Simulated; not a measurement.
**Stability of a relaxed cell of ZrAl$_{3}$**

Atoms and cell were relaxed at zero pressure (2.3 % in volume from the start). The relaxed cell:

```xyz
8
Lattice="-1.9995 1.9995 8.6172 1.9995 -1.9995 8.6172 1.9995 1.9995 -8.6172" Properties=species:S:1:pos:R:3 pbc="T T T"
Al    0.0000    1.9995    4.3086
Al    1.9995    0.0000    4.3086
Zr    0.0000    0.0000    2.0418
Zr    0.0000    0.0000   15.1926
Al    0.0000    1.9995    0.0000
Al    1.9995    0.0000    0.0000
Al    0.0000    0.0000    6.4517
Al    0.0000    0.0000   10.7827
```

Space group I4/mmm (No. 139); conventional cell a = 3.999 Å, b = 3.999 Å, c = 17.234 Å, α = 90.00°, β = 90.00°, γ = 90.00°.

All energies were calculated with an electronic-structure code (r2SCAN; 500 eV; 6×6×6 Γ-centred mesh; fermi-dirac occupations of width 0.066 eV). Spin: none; no U, no spin-orbit coupling.

What is its formation energy?

-0.527 eV an atom at 0 K against the elements' lowest computed crystals and the free molecules of gases, with no empirical correction.

Is it stable against splitting into other phases?

Among the phases that we computed and relaxed alike, the lowest mixture with other formulas is 25 % Al + 75 % ZrAl$_{2}$ (shares of atoms). The cell lies 70 meV an atom below it, so this formula doesn't split. No lower structure of the same formula is in the table beyond the error of 20 meV, so it is stable at this level.

The start was: a database entry at a slightly scaled volume.

Caveats: differences under 20 meV an atom lie within the error of meshes and cutoff; the k mesh is coarse if the cell is a metal; the relaxation keeps the start's symmetry, so a distorted cell may lie lower.

Time and hardware: the run behind this (8 atoms in its input) took 2 min of wall time on 2 threads of Arm Neoverse V2. Command: `dft run input.yaml --threads 2 --pin off --max-ram 3584MiB --backend cpu --events-out ev --progress --plain --runs-dir out`. The host was shared, so the time is rough. The program was a development build.
